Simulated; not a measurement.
## CsNbWO6 (Imma): the band gap by level of theory

All numbers come from an electronic-structure code. No magnetic order and no zero-point or thermal motion.

The cell is an 18-atom cell of CsNbWO6 (Imma) from a materials database; cell and atoms were relaxed with r2SCAN. It is orthorhombic, Imma (No. 74); a = 7.311 Å, b = 7.384 Å, c = 10.416 Å in the conventional setting, 15.62 Å³ an atom. Cs has 18 O at 3.23–3.75 Å; Nb has 6 O at 1.96–1.99 Å; W has 6 O at 1.90–1.92 Å; O has 2 W at 1.92 Å and 3 Cs at 3.33–3.75 Å; O has 2 Nb at 1.96 Å and 3 Cs at 3.23–3.72 Å; O has 1 W at 1.90 Å and 1 Nb at 1.99 Å and 3 Cs at 3.27–3.74 Å.

```cif
data_structure
_symmetry_space_group_name_H-M 'Imma'
_symmetry_Int_Tables_number 74
_cell_length_a 7.3110
_cell_length_b 7.3838
_cell_length_c 10.4161
_cell_angle_alpha 90.000
_cell_angle_beta 90.000
_cell_angle_gamma 90.000
_cell_volume 562.29
loop_
_atom_site_label
_atom_site_type_symbol
_atom_site_symmetry_multiplicity
_atom_site_Wyckoff_symbol
_atom_site_fract_x
_atom_site_fract_y
_atom_site_fract_z
_atom_site_occupancy
Cs1 Cs 4 e 0.00000 0.75000 0.87256 1
Nb1 Nb 4 b 0.50000 0.50000 0.00000 1
W1 W 4 d 0.75000 0.25000 0.75000 1
O1 O 4 e 0.00000 0.25000 0.80747 1
O2 O 4 e 0.50000 0.75000 0.93732 1
O3 O 16 j 0.68947 0.93116 0.12769 1
```

Relaxed lattice by functional, symmetry kept:
```json
{"functional": "PBE", "k mesh": "4×4×4", "a (Å)": "7.374", "b (Å)": "7.447", "c (Å)": "10.507", "volume (Å³/atom)": "16.03"}
{"functional": "r2SCAN", "k mesh": "4×4×4", "a (Å)": "7.311", "b (Å)": "7.384", "c (Å)": "10.416", "volume (Å³/atom)": "15.62"}
```

Gaps on the r2SCAN cell, each the least over its mesh and the special points:
```json
{"level": "PBE", "k mesh": "6×6×6", "gap (eV)": "2.84", "kind": "indirect", "edges": "Γ–Y₀ (0.90) → Γ", "least direct gap (eV)": "3.08"}
{"level": "PBE+SOC", "k mesh": "6×6×6", "gap (eV)": "2.72", "kind": "indirect", "edges": "(1/3, -0.344, 0.344) → Γ", "least direct gap (eV)": "3.00"}
{"level": "r2SCAN", "k mesh": "6×6×6", "gap (eV)": "3.14", "kind": "indirect", "edges": "(1/3, -0.344, 0.344) → Γ", "least direct gap (eV)": "3.39"}
{"level": "HSE06", "k mesh": "4×4×4", "gap (eV)": "4.08", "kind": "indirect", "edges": "(1/3, -0.344, 0.344) → Γ", "least direct gap (eV)": "4.35"}
{"level": "PBE0", "k mesh": "4×4×4", "gap (eV)": "4.83", "kind": "indirect", "edges": "(1/3, -0.344, 0.344) → Γ", "least direct gap (eV)": "5.10"}
```
PBE: smearing of 0.02 eV; the others have fixed occupations.
Wave cutoffs: 420 eV, 500 eV (r2SCAN).
Points off the special ones are mesh points or PBE's searched band edges, reused at the other levels.

With HSE06 the valence top lies at k = (1/3, -0.344, 0.344) and the conduction bottom at Γ, 4.08 eV higher; the smallest vertical gap, at Y₀, is 4.35 eV. Spin-orbit coupling changes the PBE gap by -0.12 eV, to 2.72 eV.

r2SCAN covers 24 % of the step from PBE to HSE06. For gaps to 0.1 eV, spin-orbit coupling (up to 0.12 eV here) has to be included. All these functionals give a gap of the same kind, indirect.

r2SCAN (ground state on 4×4×4): The clamped-ion dielectric constant comes out as 5.18, 5.21 and 5.17 along x, y and z. Born charges, averaged over directions: Cs +1.39, Nb +8.89, W +9.73, O -3.38 to -3.32 e. The program notes that the ground state's band table doesn't vouch for all the bands that the response reads.

Only the levels marked +SOC include spin-orbit coupling.

Coordinates of k points refer to the reciprocal vectors of the primitive cell of the runs.

Timing: 8 timed runs behind this (inputs of 18 atoms) needed 32 s to 4.9 min of wall time each (median 54 s), on one NVIDIA H100 GPU, with 4 threads of AMD EPYC 7R13 (Zen 3). Among them: PBE relaxation, 42 s; r2SCAN single point, 43 s; PBE band structure, 46 s; r2SCAN relaxation, 63 s; PBE0 single point, 3.3 min; HSE06 single point, 4.9 min. Each time covers all that its run computed. The hosts were shared, so the times are rough. The program was a development build.
